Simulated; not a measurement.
**What strain does to Li2S (Fm-3m)**

Li2S (started from an entry of an open crystallographic database), relaxed with r2SCAN. It is cubic, Fm-3m (No. 225); a = 5.691 Å in the conventional setting, 15.36 Å³ an atom. Li has 4 S at 2.46 Å; S has 8 Li at 2.46 Å.

The axes x, y and z are those of this cell:
```xyz
3
Lattice="0.0000 2.8453 2.8453 2.8453 0.0000 2.8453 2.8453 2.8453 0.0000" Properties=species:S:1:pos:R:3 pbc="T T T"
Li    1.4226    1.4226    1.4226
Li    4.2679    4.2679    4.2679
S     0.0000    0.0000    0.0000
```

Unstrained: With PBE the valence top lies at Γ and the conduction bottom at X, 3.389 eV higher; the smallest vertical gap, at Γ, is 4.286 eV. With r2SCAN the valence top lies at Γ and the conduction bottom at X, 3.874 eV higher; the smallest vertical gap, at Γ, is 4.958 eV. HSE06 gives an indirect gap of 4.335 eV, from Γ to X; the least direct gap is 5.342 eV at Γ. Meshes: PBE 8×8×8, r2SCAN 8×8×8, HSE06 6×6×6. Strains are changes of length per length. After each strain the atoms were relaxed again with r2SCAN within the symmetry that the strain leaves, so tilts or polar shifts that break it weren't tested; points keep the names that they have in the unstrained zone. Spin-unpolarised throughout; all numbers are computed.

Changes of the least gap in eV (an overlap counts as a negative gap):
```json
{"strain": "epitaxial +4.86 % in the xy plane, free normal strain -1.91 %", "volume change (%)": "+7.9", "space group": "I4/mmm", "PBE": "-0.237", "r2SCAN": "-0.247", "HSE06": "-0.248", "energy rise, r2SCAN (meV/atom)": "20.8"}
{"strain": "isotropic -5.75 % on every length", "volume change (%)": "-16.3", "space group": "Fm-3m", "PBE": "-0.174", "r2SCAN": "-0.167", "HSE06": "-0.166", "energy rise, r2SCAN (meV/atom)": "71.6"}
{"strain": "biaxial +5.75 % in x and y, z held", "volume change (%)": "+11.8", "space group": "I4/mmm", "PBE": "-0.175", "r2SCAN": "-0.185", "HSE06": "-0.188", "energy rise, r2SCAN (meV/atom)": "30.6"}
{"strain": "isotropic -5.64 % on every length", "volume change (%)": "-16.0", "space group": "Fm-3m", "PBE": "-0.169", "r2SCAN": "-0.162", "HSE06": "-0.162", "energy rise, r2SCAN (meV/atom)": "68.7"}
```

Epitaxial +4.86 % in the xy plane, free normal strain -1.91 %. HSE06: the gap goes from 4.335 to 4.087 eV (-0.248 eV); the X points, equivalent before, split by 242 meV, and the conduction bottom lies at those like (1/2, 1/2, 0); with r2SCAN the top three valence levels at Γ, degenerate before, become 1+2 from the top over 186 meV. Stress change with r2SCAN, compression positive: xx -4.19, yy -4.19, zz 0.00 GPa.

Isotropic -5.75 % on every length. HSE06: the gap goes from 4.335 to 4.169 eV (-0.166 eV). Stress change with r2SCAN, compression positive: xx +10.61, yy +10.61, zz +10.61 GPa. For HSE06, dE_g/d ln V = 0.9 eV over this step.

Biaxial +5.75 % in x and y, z held. HSE06: the gap goes from 4.335 to 4.147 eV (-0.188 eV); the X points, equivalent before, split by 195 meV, and the conduction bottom lies at those like (1/2, 1/2, 0); with r2SCAN the top three valence levels at Γ, degenerate before, become 1+2 from the top over 155 meV. Stress change with r2SCAN, compression positive: xx -4.97, yy -4.97, zz -1.54 GPa.

Isotropic -5.64 % on every length. HSE06: the gap goes from 4.335 to 4.173 eV (-0.162 eV). Stress change with r2SCAN, compression positive: xx +10.33, yy +10.33, zz +10.33 GPa. For HSE06, dE_g/d ln V = 0.9 eV over this step.

The meshes of the hybrids are coarse, so their gaps aren't converged to the digits shown.

The splittings at Γ are without spin-orbit coupling, which regroups them where it is of like size or larger.

Wall-clock times with 3 atoms in the input: PBE single point (5 runs), 0.51 to 0.82 s each; r2SCAN single point (5 runs), 0.99 to 2 s each; HSE06 single point (5 runs), 15 to 28 s each. They ran on 4 threads of Arm Neoverse V1. Launch command: `dft run input.yaml --threads 4 --pin off --max-ram 4608MiB --backend cpu --events-out ev --progress --plain --runs-dir out`. The times give a sense of scale, and aren't a controlled comparison. The hosts were shared, so the times are rough. The program was a development build.
